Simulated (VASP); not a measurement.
# LiBr: convergence, phonons on a machine-learned force field

LiBr, Fm-3m (no. 225), 2 atoms in the cell. PBEsol, phonons by finite differences on a machine-learned force field; PAW potentials Br, Li (PBE set). VASP 6.6.1.

Wanted: phonon sorted within 3 cm⁻¹.

Atoms in the training cell: 64; Temperature the field is meant for (K): 300.

The series start from Phonon supercell: 3 × 3 × 3; POTIM: 0.015; NFREE: 2. Each series keeps the choices made before it, and each single choice may use up half of a tolerance. Times cover all steps of a run.

## Phonon supercell

| Phonon supercell | Phonon sorted, largest deviation (cm⁻¹) | Time (s) |
|---|---|---|
| 2 × 2 × 2 | 74.5 | 1.3 |
| 3 × 3 × 3 | 24.7 | 1.5 |
| 4 × 4 × 4 | 7.9 | 3.0 |
| 5 × 5 × 5 | 1.3 | 11 |
| 6 × 6 × 6 | 0.2 | 54 |
| 7 × 7 × 7 (reference) | 0.0 | 333 |

Chosen: 5 × 5 × 5, the loosest value from which every tighter one stays within half of the tolerance.

## POTIM

| POTIM | Phonon sorted, largest deviation (cm⁻¹) | Time (s) |
|---|---|---|
| 0.015 | 0.0 | 11 |
| 0.005 | 0.1 | 14 |
| 0.03 | 0.5 | 14 |
| 0.06 | 2.3 | 14 |
| 0.1 | 6.5 | 14 |

Chosen: 0.015; no other choice that stays within half of the tolerance saves 30 % of the time.

## NFREE

| NFREE | Phonon sorted, largest deviation (cm⁻¹) | Time (s) |
|---|---|---|
| 1 | 0.2 | 13 |
| 2 | 0.2 | 11 |
| 4 (reference) | 0.0 | 15 |

Chosen: 1.

## All choices together

| Input | Phonon sorted, largest deviation (cm⁻¹) | Time (s) |
|---|---|---|
| primitive cell doubled, single displacements (naive) | 74.4 | 1.3 |
| chosen settings | 1.3 | 13 |
| reference settings throughout | 0.0 | 341 |

The tolerance is met.

## The input

INCAR.step1:
```
EDIFFG = -1E-4 ; IBRION = 2
ISIF = 3 ; LCHARG = False
LWAVE = False ; ML_LMLFF = True
ML_MODE = run ; NSW = 300
```

INCAR.step2:
```
IBRION = 6 ; ISIF = 2
LCHARG = False ; LPHON_DISPERSION = True
LWAVE = False ; ML_LMLFF = True
ML_MODE = run ; NFREE = 1
NSW = 1 ; PHON_NWRITE = -3
POTIM = 0.015
```

KPOINTS:
```
k-points
0
Gamma
  1 1 1
```

QPOINTS:
```
path GXWKGLUWLK,UX
10
line-mode
reciprocal
 0.0000000000  0.0000000000  0.0000000000  G
 0.5000000000  0.0000000000  0.5000000000  X

 0.5000000000  0.0000000000  0.5000000000  X
 0.5000000000  0.2500000000  0.7500000000  W

 0.5000000000  0.2500000000  0.7500000000  W
 0.3750000000  0.3750000000  0.7500000000  K

 0.3750000000  0.3750000000  0.7500000000  K
 0.0000000000  0.0000000000  0.0000000000  G

 0.0000000000  0.0000000000  0.0000000000  G
 0.5000000000  0.5000000000  0.5000000000  L

 0.5000000000  0.5000000000  0.5000000000  L
 0.6250000000  0.2500000000  0.6250000000  U

 0.6250000000  0.2500000000  0.6250000000  U
 0.5000000000  0.2500000000  0.7500000000  W

 0.5000000000  0.2500000000  0.7500000000  W
 0.5000000000  0.5000000000  0.5000000000  L

 0.5000000000  0.5000000000  0.5000000000  L
 0.3750000000  0.3750000000  0.7500000000  K

 0.6250000000  0.2500000000  0.6250000000  U
 0.5000000000  0.0000000000  0.5000000000  X
```

POSCAR.step1:
```
LiBr
1.0
    0.0000000000      2.7506500000      2.7506500000
    2.7506500000      0.0000000000      2.7506500000
    2.7506500000      2.7506500000      0.0000000000
Br Li
1 1
Direct
    0.5000000000      0.5000000000      0.5000000000
    0.0000000000      0.0000000000      0.0000000000
```

POSCAR.step2:
```
LiBr
1.0
    0.0000000000     13.7532500000     13.7532500000
   13.7532500000      0.0000000000     13.7532500000
   13.7532500000     13.7532500000      0.0000000000
Br Li
125 125
Direct
    0.1000000000      0.1000000000      0.1000000000
    0.1000000000      0.1000000000      0.3000000000
    0.1000000000      0.1000000000      0.5000000000
    0.1000000000      0.1000000000      0.7000000000
    0.1000000000      0.1000000000      0.9000000000
    0.1000000000      0.3000000000      0.1000000000
    0.1000000000      0.3000000000      0.3000000000
    0.1000000000      0.3000000000      0.5000000000
    0.1000000000      0.3000000000      0.7000000000
    0.1000000000      0.3000000000      0.9000000000
    0.1000000000      0.5000000000      0.1000000000
    0.1000000000      0.5000000000      0.3000000000
    0.1000000000      0.5000000000      0.5000000000
    0.1000000000      0.5000000000      0.7000000000
    0.1000000000      0.5000000000      0.9000000000
    0.1000000000      0.7000000000      0.1000000000
    0.1000000000      0.7000000000      0.3000000000
    0.1000000000      0.7000000000      0.5000000000
    0.1000000000      0.7000000000      0.7000000000
    0.1000000000      0.7000000000      0.9000000000
    0.1000000000      0.9000000000      0.1000000000
    0.1000000000      0.9000000000      0.3000000000
    0.1000000000      0.9000000000      0.5000000000
    0.1000000000      0.9000000000      0.7000000000
    0.1000000000      0.9000000000      0.9000000000
    0.3000000000      0.1000000000      0.1000000000
    0.3000000000      0.1000000000      0.3000000000
    0.3000000000      0.1000000000      0.5000000000
    0.3000000000      0.1000000000      0.7000000000
    0.3000000000      0.1000000000      0.9000000000
    0.3000000000      0.3000000000      0.1000000000
    0.3000000000      0.3000000000      0.3000000000
    0.3000000000      0.3000000000      0.5000000000
    0.3000000000      0.3000000000      0.7000000000
    0.3000000000      0.3000000000      0.9000000000
    0.3000000000      0.5000000000      0.1000000000
    0.3000000000      0.5000000000      0.3000000000
    0.3000000000      0.5000000000      0.5000000000
    0.3000000000      0.5000000000      0.7000000000
    0.3000000000      0.5000000000      0.9000000000
    0.3000000000      0.7000000000      0.1000000000
    0.3000000000      0.7000000000      0.3000000000
    0.3000000000      0.7000000000      0.5000000000
    0.3000000000      0.7000000000      0.7000000000
    0.3000000000      0.7000000000      0.9000000000
    0.3000000000      0.9000000000      0.1000000000
    0.3000000000      0.9000000000      0.3000000000
    0.3000000000      0.9000000000      0.5000000000
    0.3000000000      0.9000000000      0.7000000000
    0.3000000000      0.9000000000      0.9000000000
    0.5000000000      0.1000000000      0.1000000000
    0.5000000000      0.1000000000      0.3000000000
    0.5000000000      0.1000000000      0.5000000000
    0.5000000000      0.1000000000      0.7000000000
    0.5000000000      0.1000000000      0.9000000000
    0.5000000000      0.3000000000      0.1000000000
    0.5000000000      0.3000000000      0.3000000000
    0.5000000000      0.3000000000      0.5000000000
    0.5000000000      0.3000000000      0.7000000000
    0.5000000000      0.3000000000      0.9000000000
    0.5000000000      0.5000000000      0.1000000000
    0.5000000000      0.5000000000      0.3000000000
    0.5000000000      0.5000000000      0.5000000000
    0.5000000000      0.5000000000      0.7000000000
    0.5000000000      0.5000000000      0.9000000000
    0.5000000000      0.7000000000      0.1000000000
    0.5000000000      0.7000000000      0.3000000000
    0.5000000000      0.7000000000      0.5000000000
    0.5000000000      0.7000000000      0.7000000000
[... 129 lines left out ...]
    0.4000000000      0.8000000000      0.6000000000
    0.4000000000      0.8000000000      0.8000000000
    0.6000000000      0.0000000000      0.0000000000
    0.6000000000      0.0000000000      0.2000000000
    0.6000000000      0.0000000000      0.4000000000
    0.6000000000      0.0000000000      0.6000000000
    0.6000000000      0.0000000000      0.8000000000
    0.6000000000      0.2000000000      0.0000000000
    0.6000000000      0.2000000000      0.2000000000
    0.6000000000      0.2000000000      0.4000000000
    0.6000000000      0.2000000000      0.6000000000
    0.6000000000      0.2000000000      0.8000000000
    0.6000000000      0.4000000000      0.0000000000
    0.6000000000      0.4000000000      0.2000000000
    0.6000000000      0.4000000000      0.4000000000
    0.6000000000      0.4000000000      0.6000000000
    0.6000000000      0.4000000000      0.8000000000
    0.6000000000      0.6000000000      0.0000000000
    0.6000000000      0.6000000000      0.2000000000
    0.6000000000      0.6000000000      0.4000000000
    0.6000000000      0.6000000000      0.6000000000
    0.6000000000      0.6000000000      0.8000000000
    0.6000000000      0.8000000000      0.0000000000
    0.6000000000      0.8000000000      0.2000000000
    0.6000000000      0.8000000000      0.4000000000
    0.6000000000      0.8000000000      0.6000000000
    0.6000000000      0.8000000000      0.8000000000
    0.8000000000      0.0000000000      0.0000000000
    0.8000000000      0.0000000000      0.2000000000
    0.8000000000      0.0000000000      0.4000000000
    0.8000000000      0.0000000000      0.6000000000
    0.8000000000      0.0000000000      0.8000000000
    0.8000000000      0.2000000000      0.0000000000
    0.8000000000      0.2000000000      0.2000000000
    0.8000000000      0.2000000000      0.4000000000
    0.8000000000      0.2000000000      0.6000000000
    0.8000000000      0.2000000000      0.8000000000
    0.8000000000      0.4000000000      0.0000000000
    0.8000000000      0.4000000000      0.2000000000
    0.8000000000      0.4000000000      0.4000000000
    0.8000000000      0.4000000000      0.6000000000
    0.8000000000      0.4000000000      0.8000000000
    0.8000000000      0.6000000000      0.0000000000
    0.8000000000      0.6000000000      0.2000000000
    0.8000000000      0.6000000000      0.4000000000
    0.8000000000      0.6000000000      0.6000000000
    0.8000000000      0.6000000000      0.8000000000
    0.8000000000      0.8000000000      0.0000000000
    0.8000000000      0.8000000000      0.2000000000
    0.8000000000      0.8000000000      0.4000000000
    0.8000000000      0.8000000000      0.6000000000
    0.8000000000      0.8000000000      0.8000000000
```

Commands (each step's output is kept before the next begins):
```
cat potpaw_PBE.64/Br/POTCAR potpaw_PBE.64/Li/POTCAR > POTCAR
cp ../ML_FF.fit ML_FF
cp INCAR.step1 INCAR
cp POSCAR.step1 POSCAR
mpirun -np 1 vasp_gam > vasp.out
cp INCAR.step2 INCAR
cp POSCAR.step2 POSCAR
mpirun -np 8 vasp_gam > vasp.out
```

Limits: The field has no long-range dipole term, so there is no LO-TO splitting; the phonons are those of the given lattice: the second step repeats it, not the cell that the first step relaxed.

The chosen input took VASP 6.6.1 13 s on 8 cores (AMD EPYC 9R45 (Zen 5)), a shared host.

## An input that fails: no force field in the folder

What the run shows: ERROR: ML_FF is missing, exiting.
